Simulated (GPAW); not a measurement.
AlAs, 2 atoms in the cell. It takes space group F-43m (No. 216, cubic). Conventional cell: a = 5.661 Å, b = 5.661 Å, c = 5.661 Å, α = 90.00°, β = 90.00°, γ = 90.00°. As (site symmetry -43m) has 4 Al at 2.45 Å as nearest neighbours. Al (site symmetry -43m) has 4 As at 2.45 Å as nearest neighbours. 

```yaml
Program: GPAW 26.7.0
Task: dielectric tensor
Functional: AM05
Potentials_or_basis: PAW data sets generated in the run's folder for this functional
Cutoff: 400 eV
Basis: pw
k_mesh: 7 × 7 × 7
Occupations: fermi-dirac, width 0.001 eV
Spin: no spin polarisation
Response_ecut: 80 eV
Maxiter: 150
Response_k_mesh: 20 × 20 × 20
Response_bands: 24
Kernels: "[\"RPA\"]"
Coarser_k_mesh: 20 × 20 × 20
```

Potentials or basis: PAW data sets generated in the run's folder for this functional, pw.

Command:

```console
$ gpaw-setup -f AM05 Al As
$ OMP_NUM_THREADS=1 python run.py
```

Hardware: 1 thread of Intel(R) Xeon(R) Processor @ 2.50GHz (Skylake/Cascade Lake), on a shared host.

Question: How long does it take, and how much memory?

Answer: It took 2.7 min on 1 thread of Intel(R) Xeon(R) Processor @ 2.50GHz (Skylake/Cascade Lake), on a shared host, peak memory 0.4 GiB. Counts: scf iterations 20, plane waves 869, bands 11, k points 20.
